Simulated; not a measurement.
LuP, 2 atoms in the cell. The structure is cubic, space group Fm-3m (No. 225). The conventional cell has a = 5.524 Å, b = 5.524 Å, c = 5.524 Å, α = 90.00°, β = 90.00°, γ = 90.00°. Lu (site symmetry m-3m) is surrounded by 6 P at 2.76 Å. Around P (site symmetry m-3m) lie 6 Lu at 2.76 Å. The cell comes from a database or a generator and needn't be the stable form of this composition.

- Program: an electronic-structure code
- Task: electric field gradients
- Functional: SVWN5
- Potentials or basis: built-in PAW
- Cutoff: 420 eV (not typed: the program's choice for these potentials)
- k mesh: 8 × 8 × 8
- Occupations: tetrahedron
- Spin: no spin polarisation

Potentials or basis: built-in PAW.

The run is started by

```sh
$ dft run input.yaml --threads 1 --pin off --max-ram 2560MiB --backend cpu --events-out ev --progress --plain --runs-dir out
```

Hardware: 1 thread of Arm Neoverse V1 (shared host).

Question: Estimate the wall time of this run.

Answer: It took 3.2 s on 1 thread of Arm Neoverse V1, with other jobs on the host, peak memory 0.42 GiB. Counts: scf iterations 7, plane waves 869, k points 29, bands 19.
